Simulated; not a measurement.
La2SeO2, a database entry at a rescaled volume

```
La O Se
1.0
     2.06051    3.56890    0.00000
    -2.06051    3.56890    0.00000
     0.00000    0.00000    7.21330
La O Se
2 2 1
Direct
  0.33330 0.33340 0.29000
  0.66670 0.66660 0.71000
  0.33330 0.33340 0.62000
  0.66670 0.66660 0.38000
  0.00000 0.00000 0.00000
```

The numbers come from plane-wave PAW DFT: PBE, no spin polarisation, 420 eV, 7×7×4 Γ-centred k points, fermi-dirac occupations (width 0.1 eV). Nothing was relaxed.

Problem. How is the charge shared?

Solution. Bader charges in e: La +1.96, Se -1.26, O -1.33. In the mean La gives up most and O takes most.

Problem. Metal or insulator? Give the gap.

Solution. The gap is 2.38 eV, indirect (the least direct gap found is 2.49 eV).

Problem. Is it stable against the elements?

Solution. -3.09 eV an atom against the elements' usual phases (free molecules for gases, crystals otherwise, with no correction for O₂ or N₂), so it is bound against them; other compounds may still compete. Relaxing would lower it.

Problem. Which atom feels the largest force, and which way?

Solution. The largest is on O4 (and as large on other atoms): 0.17 eV/Å, components (0.00, 0.00, -0.17). It makes 180° with the line to a nearest neighbour, La2 at 2.38 Å, pointing away from it.

Problem. Which orbitals make up the band edges?

Solution. Within 0.7 eV of the edges, the states project mainly on Se p (74 %) below the gap and on La d (46 %) and La f (39 %) above it.

Origin: a database entry at a rescaled volume. Caveats: f levels without a U or exact exchange are poorly placed.

The run behind this (5 atoms in its input) took 32 s (wall time) on one thread (processor not recorded). The program was a development build.
